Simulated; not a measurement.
## Trial inputs on NbInS2

All trials start from this input:

```yaml
crystal:
  lattice:
    - [3.3388606147, 0.0, 0.0]
    - [-1.6694303073, 2.891538112, 0.0]
    - [0.0, 0.0, 8.74560753]
  atoms:
    - { symbol: Nb, position: [0.66666667, 0.33333333, 0.5] }
    - { symbol: In, position: [0.33333333, 0.66666667, 0.0] }
    - { symbol: S, position: [0.33333333, 0.66666667, 0.67894648] }
    - { symbol: S, position: [0.33333333, 0.66666667, 0.32105352] }
basis:
  ecutwfc: 420
kpoints:
  mp_grid: { grid: [6, 6, 2] }
hamiltonian:
  xc: pbe
scf:
  occupations: { method: gaussian, width: 0.1 }
output:
  forces: true
  stress: true
  eigenvalues: true
```

Command:

```bash
dft run input.yaml --threads 1 --pin off --max-ram 1331MiB --backend cpu --events-out ev --progress --plain --runs-dir out
```

The run converges in 7 SCF iterations on 14 irreducible k-points: pressure 0.18 GPa, largest force 0.173 eV/Å, no gap.

These settings were drawn at random to show what each does; none of the numbers is a converged property of the crystal. Each trial's input is given as a difference from the reference's; energies are extrapolated to zero smearing where there is one, and pressure is positive in compression.

Trial 1:

```diff
 basis:
-  ecutwfc: 420
+  ecutwfc: 40
 hamiltonian:
+  hubbard: { sites: [{ species: In, l: d, u_eff: 0.92 }], projectors: atomic }
 scf:
-  occupations: { method: gaussian, width: 0.1 }
+  occupations: { method: fermi_dirac, width: "600 K" }
+  mixing: { beta: 0.34, ndim: 12, preconditioner: kerker }
+  initial_density: { chi_scale: 0, normalization: atom }
+  max_iter: 75
```

The run converges in 9 SCF iterations on 14 irreducible k-points: pressure -674 GPa (unreliable at so low a cutoff), largest force 0.826 eV/Å (unreliable too), no gap. It warns that the cutoff lies under the recommended one, 420 eV for these potentials; that the count of filled bands differs between k-points. Under a U the state reached may not be the lowest.

Trial 2:

```diff
-basis:
-  ecutwfc: 420
+basis: {}
 hamiltonian:
+  pseudopotentials: { kind: nc }
 scf:
+  max_iter: 20
```

The run converges in 9 SCF iterations on 14 irreducible k-points: at 1116 eV, the cutoff that these potentials take when none is typed, pressure 0.17 GPa, largest force 0.176 eV/Å, no gap.

Trial 3:

```diff
 basis:
-  ecutwfc: 420
+  ecutrho_ratio: 3
 kpoints:
-  mp_grid: { grid: [6, 6, 2] }
+  mp_grid: { grid: [3, 3, 1], shift: [0.5, 0.5, 0.5] }
 hamiltonian:
+  pseudopotentials: { kind: paw, source: dft }
```

The run converges in 9 SCF iterations on 4 irreducible k-points: at 710 eV, the cutoff that these potentials take when none is typed, pressure 0.49 GPa, largest force 0.410 eV/Å, no gap, on another set of potentials (valence electrons Nb 13, In 21, S 6; in the reference Nb 13, In 13, S 6). It warns that the density cutoff lies under the recommended one; that the mesh lowers the symmetry.

Wall-clock times with 4 atoms in the input: PBE+U single point, 2 s; PBE single point (3 runs), 5.8 to 22 s each. They ran on one thread (processor not recorded). Each time covers all that its run computed. The program was a development build.
